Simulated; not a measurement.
## ZrO2: the effect of functional

The system is ZrO2.

```
Zr O
1.0
     4.86771    0.00000    0.00000
     0.00000    4.86771    0.00000
     0.00000    0.00000    3.25880
Zr O
2 4
Direct
  0.50000 0.50000 0.50000
  0.00000 0.00000 0.00000
  0.30560 0.69440 0.00000
  0.80560 0.80560 0.50000
  0.19440 0.19440 0.50000
  0.69440 0.30560 0.00000
```

Measurements of this composition are mostly on another form, of space group No. 14.

Alike in all runs:

```yaml
Program: an electronic-structure code
Task: band structure
Potentials_or_basis: all-electron LAPW, scalar-relativistic
Cutoff: 317 eV (chosen from the basis error)
Basis_error_allowed: 0.002 eV/atom
k_mesh: 6 × 6 × 8
Occupations: fermi-dirac, width 0.05 eV
Spin: no spin polarisation
```

```tsv
functional	gap on the mesh (eV)	pressure (GPa)	largest force (eV/Å)
PBEsol	3.54	-2.8	0.06
LDA	3.50	-7.3	0.10
r2SCAN	?	?	?
```

Q: What does the run with functional r2SCAN give?

A: gap on the mesh 4.12 eV; pressure -0.2 GPa; largest force 0.03 eV/Å.

Wall times with 6 atoms in the input: LDA band structure, 13 s; PBEsol band structure, 13 s; r2SCAN band structure, 14 s. They ran on 4 threads of Intel Xeon 6975P-C (Granite Rapids). This isn't a like-for-like benchmark. The hosts were shared, so the times are rough. The program was a development build.
